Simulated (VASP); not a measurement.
A run of VASP 6.6.1:

INCAR

```
SYSTEM = HgS
PREC = Accurate
ENCUT = 600
EDIFF = 1E-7
ISMEAR = 0
SIGMA = 0.03
LREAL = .False.
LASPH = .True.
NELM = 80
ALGO = Normal
ISIF = 3
LWAVE = .False.
LCHARG = .False.
METAGGA = R2SCAN
LMIXTAU = .True.
IBRION = 2
NSW = 90
EDIFFG = -0.005
KPAR = 2
```

File KPOINTS:

```
Automatic mesh
0
Gamma
  9 9 3
  0 0 0
```

File POSCAR:

```
HgS                                     
1.0
    4.2736472461     -0.0000000000      0.0000000000
   -2.1368236231      3.7010870820      0.0000000000
    0.0000000000      0.0000000000      9.6340187922
  Hg              S             
     3     3
Direct
     0.7427015630365691    0.0000000000000000    0.6666666667000030
     0.9999999999999996    0.7427015630365681    0.3333333332999970
     0.2572984369634315    0.2572984369634319    0.0000000000000000
     0.4743130678181081    0.0000000000000000    0.1666666667000030
     0.0000000000000006    0.4743130678181093    0.8333333332999970
     0.5256869321818914    0.5256869321818907    0.5000000000000000
```

Potentials or basis: VASP PAW PBE potentials, release 64 (Hg, S).

Run with:

```console
$ cat potpaw_PBE.64/Hg/POTCAR potpaw_PBE.64/S/POTCAR > POTCAR
$ mpirun -np 2 vasp_std > vasp.out
```

Hardware: 2 MPI ranks on Intel(R) Xeon(R) 6975P-C (Granite Rapids) (shared host).

Q: Estimate the wall time of this run.

A: Run time: 13 min on 2 MPI ranks on Intel(R) Xeon(R) 6975P-C (Granite Rapids), on a shared host, peak memory 0.46 GiB a rank. Counts: scf iterations 77, k points 31, ion steps 6.
